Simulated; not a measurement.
## Co$_{2}$Ge under strain

Level of theory: DFT PBE, scalar-relativistic, plane waves, PAW. Settings: 420 eV cutoff, 12×12×8 k-mesh, Gaussian smearing of 0.10 eV, no spin polarisation.

Starting point, cell and atoms relaxed:

```yaml
crystal:
  lattice:
    - [3.99926, 0.00000, 0.00000]
    - [-1.99963, 3.46347, 0.00000]
    - [0.00000, 0.00000, 5.00799]
  atoms:
    - { symbol: Co, position: [0.66667, 0.33333, 0.25000] }
    - { symbol: Co, position: [0.00000, 0.00000, 0.50000] }
    - { symbol: Co, position: [0.00000, 0.00000, 0.00000] }
    - { symbol: Co, position: [0.33333, 0.66667, 0.75000] }
    - { symbol: Ge, position: [0.33333, 0.66667, 0.25000] }
    - { symbol: Ge, position: [0.66667, 0.33333, 0.75000] }
```

Deformation: biaxial strain in the a-b plane, with the length and tilt of c and the atoms relaxed, all within the symmetry that the strain leaves. Energies are extrapolated to zero smearing. Stress is positive in compression, on the Cartesian axes of the cell above.

```tsv
strain (%)	ΔE (meV/atom)	a (Å)	b (Å)	c (Å)	σxx (GPa)	σyy (GPa)	σzz (GPa)
-3.0	35.6	3.879	3.879	5.099	17.40	17.40	0.00
-2.0	15.3	3.919	3.919	5.066	11.05	11.05	0.00
-1.0	?	3.959	3.959	?	?	?	?
+0.0	0.0	3.999	3.999	5.008	0.00	0.00	0.00
+1.0	3.6	4.039	4.039	4.982	-4.73	-4.73	0.00
+2.0	?	4.079	4.079	?	?	?	?
+3.0	29.7	4.119	4.119	4.934	-12.70	-12.70	0.01
```

(1) Fill in the row at -1.0 %.

(2) Fill in the row at +2.0 %.

Results:

(1) ΔE 3.7 meV/atom; c 5.036 Å; σxx 5.25 GPa; σyy 5.25 GPa; σzz 0.00 GPa.

(2) ΔE 13.7 meV/atom; c 4.958 Å; σxx -8.96 GPa; σyy -8.96 GPa; σzz 0.00 GPa.

Wall time of the runs with 6 atoms in the input, where recorded: PBE single point, 15 s; PBE cell relaxation (6 runs), 68 s to 1.8 min each. They ran on one thread of AMD EPYC 7R43 (Zen 3). Launch command: `dft run input.yaml --threads 1 --pin off --max-ram 2560MiB --backend cpu --events-out ev --progress --plain --runs-dir out`. This isn't a like-for-like benchmark. The hosts were shared, so the times are rough. The program was a development build.
